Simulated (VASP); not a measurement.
# CuO (C2/c) in VASP: single point with PBE+U

Aim: the single point of CuO with PBE+U.

Everything below comes from runs of VASP 6.6.1. Logs are shortened: lines on timing, memory, paths and dates and some standing lists are left out, and cuts for length are marked.

**1. The structure**

The structure is monoclinic, space group C2/c (No. 15). Conventional cell: a = 4.684 Å, b = 3.423 Å, c = 5.129 Å, α = 90.00°, β = 99.54°, γ = 90.00°. Cu (site symmetry -1) has 4 O at 1.95 to 1.96 Å as nearest neighbours. O (site symmetry 2) is surrounded by 4 Cu at 1.95 to 1.96 Å.

**2. Single point, PBE+U**

Input file INCAR:

```
SYSTEM = CuO
ALGO     = Normal         ! electronic algorithm
EDIFF    = 1E-7           ! SCF threshold, eV
ENCUT    = 520            ! plane-wave cutoff, eV
GGA      = PE             ! functional
ISIF     = 2              ! what is computed and relaxed
ISMEAR   = 0              ! smearing method
LASPH    = .TRUE.         ! aspherical terms in the spheres
LCHARG   = .TRUE.         ! write CHGCAR
LDAU     = .TRUE.         ! DFT+U
LDAUJ    = 0 0          
LDAUL    = 2 -1           ! shell
LDAUPRINT= 1            
LDAUTYPE = 2            
LDAUU    = 2 0            ! U, eV
LELF     = .TRUE.         ! ELF
LMAXMIX  = 4              ! l up to which the mixer works
LREAL    = .FALSE.        ! projectors in reciprocal space
LVHAR    = .TRUE.       
LWAVE    = .FALSE.        ! write WAVECAR
NBANDS   = 25             ! bands
NELM     = 150            ! most SCF steps
PREC     = Accurate       ! precision mode
SIGMA    = 0.02           ! smearing width, eV
```

Input file KPOINTS:

```
k-points
0
G
  8 8 5
  0 0 0
```

Input file POSCAR:

```
CuO
1.0
    2.3420000000     -1.7115000000      0.0000000000
    2.3420000000      1.7115000000      0.0000000000
   -0.8500605740      0.0000000000      5.0580666287
Cu O
2 2
Direct
    0.0000000000      0.5000000000      0.0000000000
    0.5000000000      0.0000000000      0.5000000000
    0.5816000000      0.4184000000      0.2500000000
    0.4184000000      0.5816000000      0.7500000000
```

Potentials or basis: VASP PAW PBE potentials, release 64 (Cu, O).

The run is started by

```console
cat potpaw_PBE.64/Cu/POTCAR potpaw_PBE.64/O/POTCAR > POTCAR
mpirun -np 1 vasp_std > vasp.out
```

OUTCAR:

```text
SYSTEM = CuO
   EDIFF = 1E-7
   ENCUT = 520
   GGA = PE
   ISIF = 2
   ISMEAR = 0
   LASPH = .TRUE.
   LREAL = .FALSE.
   NELM = 150
   PREC = Accurate

 ion  position               nearest neighbor table
   1  0.000  0.500  0.000-   3 1.95   4 1.95   4 1.96   3 1.96
   2  0.500  0.000  0.500-   4 1.95   3 1.95   4 1.96   3 1.96
   3  0.582  0.418  0.250-   2 1.95   1 1.95   2 1.96   1 1.96
   4  0.418  0.582  0.750-   1 1.95   2 1.95   2 1.96   1 1.96

  LATTYP: Found a base centered monoclinic cell.
 ALAT       =     4.6840000000
 B/A-ratio  =     0.7307856533
 C/A-ratio  =     1.0950042699
 COS(beta)  =    -0.1657361228

  Lattice vectors:

 A1 = (   2.3420000000,  -1.7115000000,   0.0000000000)
 A2 = (   2.3420000000,   1.7115000000,   0.0000000000)
 A3 = (  -0.8500605740,   0.0000000000,   5.0580666287)

Analysis of symmetry for initial positions (statically):
=====================================================================
 Subroutine PRICEL returns:
 Original cell was already a primitive cell.

 Routine SETGRP: Setting up the symmetry group for a
 base centered monoclinic supercell.

 Subroutine GETGRP returns: Found  4 space group operations
 (whereof  2 operations were pure point group operations)
 out of a pool of  4 trial point group operations.

The static configuration has the point symmetry S_2 .
 The point group associated with its full space group is C_2h.

Analysis of symmetry for dynamics (positions and initial velocities):
=====================================================================
 Subroutine PRICEL returns:
 Original cell was already a primitive cell.

 Routine SETGRP: Setting up the symmetry group for a
 base centered monoclinic supercell.

 Subroutine GETGRP returns: Found  4 space group operations
 (whereof  2 operations were pure point group operations)
 out of a pool of  4 trial point group operations.

The dynamic configuration has the point symmetry S_2 .
 The point group associated with its full space group is C_2h.

 Subroutine INISYM returns: Found  4 space group operations
 (whereof  2 operations are pure point group operations),
 and found     1 'primitive' translations

----------------------------------------------------------------------------------------

                                     Primitive cell

  volume of cell :      40.5488

  direct lattice vectors                    reciprocal lattice vectors
     2.342000000 -1.711500000  0.000000000     0.213492741 -0.292141396  0.035879670
     2.342000000  1.711500000  0.000000000     0.213492741  0.292141396  0.035879670
    -0.850060574  0.000000000  5.058066629     0.000000000  0.000000000  0.197703999

  length of vectors
     2.900723401  2.900723401  5.129000000     0.363611189  0.363611189  0.197703999

  position of ions in fractional coordinates (direct lattice)
     1.000000000  0.500000000  0.000000000
     0.500000000  1.000000000  0.500000000
     0.581600000  0.418400000  0.250000000
     0.418400000  0.581600000  0.750000000

  ion indices of the primitive-cell ions
   primitive index   ion index
                 1           1
                 2           2
                 3           3
                 4           4

----------------------------------------------------------------------------------------

[... 103 lines left out ...]
   LRPA    =     F    only Hartree local field effects (RPA)
 non-spin polarized calculation
 Gauss-broadening in eV      SIGMA  =   0.02
  energy-cutoff  :      520.00
  volume of cell :       40.55
 maximum number of plane-waves:      1129
 NGX is ok and might be reduce to    24
   NGX = 11   NGY = 11   NGZ = 19

atom =   1  type =  1  l = 2

 onsite density matrix

spin component  1

  0.9454 -0.0127  0.0122  0.0068 -0.0019
 -0.0127  0.8986  0.0012  0.0822 -0.0257
  0.0122  0.0012  0.9645 -0.0018 -0.0012
  0.0068  0.0822 -0.0018  0.8508  0.0332
 -0.0019 -0.0257 -0.0012  0.0332  0.9493

spin component  2

  0.9454 -0.0127  0.0122  0.0068 -0.0019
 -0.0127  0.8986  0.0012  0.0822 -0.0257
  0.0122  0.0012  0.9645 -0.0018 -0.0012
  0.0068  0.0822 -0.0018  0.8508  0.0332
 -0.0019 -0.0257 -0.0012  0.0332  0.9493

 occupancies and eigenvectors

  o =  0.7777  v =  0.0794  0.5839 -0.0151 -0.7721  0.2376  0.0000  0.0000  0.0000  0.0000  0.0000      0.0000  0.0000  0.0000  0.0000  0.0000  0.0000  0.0000  0.0000  0.0000  0.0000
  o =  0.7777  v =  0.0000  0.0000  0.0000  0.0000  0.0000  0.0794  0.5839 -0.0151 -0.7721  0.2376      0.0000  0.0000  0.0000  0.0000  0.0000  0.0000  0.0000  0.0000  0.0000  0.0000
  o =  0.9389  v =  0.8709  0.1599 -0.4136  0.1893 -0.0951  0.0000  0.0000  0.0000  0.0000  0.0000      0.0000  0.0000  0.0000  0.0000  0.0000  0.0000  0.0000  0.0000  0.0000  0.0000
  o =  0.9389  v =  0.0000  0.0000  0.0000  0.0000  0.0000  0.8709  0.1599 -0.4136  0.1893 -0.0951      0.0000  0.0000  0.0000  0.0000  0.0000  0.0000  0.0000  0.0000  0.0000  0.0000
  o =  0.9589  v = -0.0308 -0.2797 -0.1967 -0.4624 -0.8175  0.0000  0.0000  0.0000  0.0000  0.0000      0.0000  0.0000  0.0000  0.0000  0.0000  0.0000  0.0000  0.0000  0.0000  0.0000
  o =  0.9589  v =  0.0000  0.0000  0.0000  0.0000  0.0000 -0.0308 -0.2797 -0.1967 -0.4624 -0.8175      0.0000  0.0000  0.0000  0.0000  0.0000  0.0000  0.0000  0.0000  0.0000  0.0000
  o =  0.9617  v =  0.0000  0.0000  0.0000  0.0000  0.0000  0.1312 -0.7132 -0.2831 -0.3626  0.5124      0.0000  0.0000  0.0000  0.0000  0.0000  0.0000  0.0000  0.0000  0.0000  0.0000
  o =  0.9617  v =  0.1312 -0.7132 -0.2831 -0.3626  0.5124  0.0000  0.0000  0.0000  0.0000  0.0000      0.0000  0.0000  0.0000  0.0000  0.0000  0.0000  0.0000  0.0000  0.0000  0.0000
  o =  0.9713  v =  0.0000  0.0000  0.0000  0.0000  0.0000  0.4659 -0.2160  0.8425 -0.1507 -0.0611      0.0000  0.0000  0.0000  0.0000  0.0000  0.0000  0.0000  0.0000  0.0000  0.0000
  o =  0.9713  v =  0.4659 -0.2160  0.8425 -0.1507 -0.0611  0.0000  0.0000  0.0000  0.0000  0.0000      0.0000  0.0000  0.0000  0.0000  0.0000  0.0000  0.0000  0.0000  0.0000  0.0000

atom =   2  type =  1  l = 2

 onsite density matrix

spin component  1

  0.9454 -0.0127 -0.0122 -0.0068  0.0019
 -0.0127  0.8986 -0.0012 -0.0822  0.0257
 -0.0122 -0.0012  0.9645 -0.0018 -0.0012
 -0.0068 -0.0822 -0.0018  0.8508  0.0332
  0.0019  0.0257 -0.0012  0.0332  0.9493

spin component  2

  0.9454 -0.0127 -0.0122 -0.0068  0.0019
 -0.0127  0.8986 -0.0012 -0.0822  0.0257
 -0.0122 -0.0012  0.9645 -0.0018 -0.0012
 -0.0068 -0.0822 -0.0018  0.8508  0.0332
  0.0019  0.0257 -0.0012  0.0332  0.9493

 occupancies and eigenvectors

  o =  0.7777  v = -0.0794 -0.5839 -0.0151 -0.7721  0.2376  0.0000  0.0000  0.0000  0.0000  0.0000      0.0000  0.0000  0.0000  0.0000  0.0000  0.0000  0.0000  0.0000  0.0000  0.0000
  o =  0.7777  v =  0.0000  0.0000  0.0000  0.0000  0.0000 -0.0794 -0.5839 -0.0151 -0.7721  0.2376      0.0000  0.0000  0.0000  0.0000  0.0000  0.0000  0.0000  0.0000  0.0000  0.0000
  o =  0.9389  v = -0.8709 -0.1599 -0.4136  0.1893 -0.0951  0.0000  0.0000  0.0000  0.0000  0.0000      0.0000  0.0000  0.0000  0.0000  0.0000  0.0000  0.0000  0.0000  0.0000  0.0000
  o =  0.9389  v =  0.0000  0.0000  0.0000  0.0000  0.0000 -0.8709 -0.1599 -0.4136  0.1893 -0.0951      0.0000  0.0000  0.0000  0.0000  0.0000  0.0000  0.0000  0.0000  0.0000  0.0000
  o =  0.9589  v =  0.0308  0.2797 -0.1967 -0.4624 -0.8175  0.0000  0.0000  0.0000  0.0000  0.0000      0.0000  0.0000  0.0000  0.0000  0.0000  0.0000  0.0000  0.0000  0.0000  0.0000
  o =  0.9589  v =  0.0000  0.0000  0.0000  0.0000  0.0000  0.0308  0.2797 -0.1967 -0.4624 -0.8175      0.0000  0.0000  0.0000  0.0000  0.0000  0.0000  0.0000  0.0000  0.0000  0.0000
  o =  0.9617  v =  0.0000  0.0000  0.0000  0.0000  0.0000 -0.1312  0.7132 -0.2831 -0.3626  0.5124      0.0000  0.0000  0.0000  0.0000  0.0000  0.0000  0.0000  0.0000  0.0000  0.0000
  o =  0.9617  v = -0.1312  0.7132 -0.2831 -0.3626  0.5124  0.0000  0.0000  0.0000  0.0000  0.0000      0.0000  0.0000  0.0000  0.0000  0.0000  0.0000  0.0000  0.0000  0.0000  0.0000
  o =  0.9713  v =  0.0000  0.0000  0.0000  0.0000  0.0000 -0.4659  0.2160  0.8425 -0.1507 -0.0611      0.0000  0.0000  0.0000  0.0000  0.0000  0.0000  0.0000  0.0000  0.0000  0.0000
  o =  0.9713  v = -0.4659  0.2160  0.8425 -0.1507 -0.0611  0.0000  0.0000  0.0000  0.0000  0.0000      0.0000  0.0000  0.0000  0.0000  0.0000  0.0000  0.0000  0.0000  0.0000  0.0000

 number of electron      34.0000001 magnetization

 Free energy of the ion-electron system (eV)
  ---------------------------------------------------
  ext. energy  EPLUGINS =         0.00000000
  ---------------------------------------------------
  free energy    TOTEN  =       -18.14050188 eV

  energy without entropy =      -18.14034165  energy(sigma->0) =      -18.14042177

 E-fermi :   5.5234     XC(G=0): -11.8851

 val. band max:        5.5086676537   @ k =   0.3750  -0.0000   0.0000
 cond. band min:       5.5625414936   @ k =   0.5000  -0.0000   0.0000
 fundamental gap:      0.0538738399
 Fermi energy:         5.5234438647

 k-point     1 :       0.0000    0.0000    0.0000
  band No.  band energies     occupation
      1     -14.2744      2.00000
      2     -12.9475      2.00000
      3      -2.5635      2.00000
      4      -0.0589      2.00000
      5       0.3094      2.00000
      6       1.8883      2.00000
[... 661 lines left out ...]
     24      20.5032      0.00000
     25      20.9624      0.00000

 [... further k-points ...]

------------------------ aborting loop because EDIFF is reached ----------------------------------------

  FORCE on cell =-STRESS in cart. coord.  units (eV):
  Direction    XX          YY          ZZ          XY          YZ          ZX
  --------------------------------------------------------------------------------------
  -------------------------------------------------------------------------------------
  Total        1.2375695      1.4733742      0.9917343      0.0000000      0.0000000     -0.2373411
  in kB       48.8992107     58.2163956     39.1856981      0.0000000      0.0000000     -9.3778910
  external PRESSURE =      48.7671015 kB  Pullay stress =       0.0000000 kB

 VOLUME and BASIS-vectors are now :
 -----------------------------------------------------------------------------
  energy-cutoff  :      520.00
  volume of cell :       40.55
      direct lattice vectors                 reciprocal lattice vectors
     2.342000000 -1.711500000  0.000000000     0.213492741 -0.292141396  0.035879670
     2.342000000  1.711500000  0.000000000     0.213492741  0.292141396  0.035879670
    -0.850060574  0.000000000  5.058066629     0.000000000  0.000000000  0.197703999

 POSITION                                       TOTAL-FORCE (eV/Angst)
 -----------------------------------------------------------------------------------
      1.17100      0.85575      0.00000         0.000000      0.000000      0.000000
      0.74597     -0.85575      2.52903         0.000000     -0.000000      0.000000
      2.12948     -0.27932      1.26452        -0.000000      0.201379      0.000000
      1.70445      0.27932      3.79355        -0.000000     -0.201379      0.000000
 -----------------------------------------------------------------------------------
    total drift:                                0.000000      0.000000     -0.000000

  FREE ENERGIE OF THE ION-ELECTRON SYSTEM (eV)
  ---------------------------------------------------
  free  energy   TOTEN  =       -18.1405018815 eV

  energy  without entropy=      -18.1403416532  energy(sigma->0) =      -18.14042177
```

It took 57 s on 1 thread of Intel Xeon Platinum 8375C at 2.90GHz (Ice Lake), shared host; peak memory 0.21 GiB.

What came out:

* Free energy: -18.1405 eV
* Pressure: 4.9 GPa
* Largest force: 0.201 eV/Å
* Band gap on the k mesh: none (metal or under the smearing width)

Forces in eV/Å, atoms in the order of the input:
```
Cu   0.000  0.000  0.000
Cu   0.000  0.000  0.000
O    0.000  0.201  0.000
O    0.000 -0.201  0.000
```

Eigenvalues of the final occupation matrices:
```
    site  spin  trace               eigenvalues
site 1 d     1   4.61  0.78 0.94 0.96 0.96 0.97
site 1 d     2   4.61  0.78 0.94 0.96 0.96 0.97
site 2 d     1   4.61  0.78 0.94 0.96 0.96 0.97
site 2 d     2   4.61  0.78 0.94 0.96 0.96 0.97
```

Caveat: the run has no spin polarisation; U without spin polarisation on a metal has little footing.
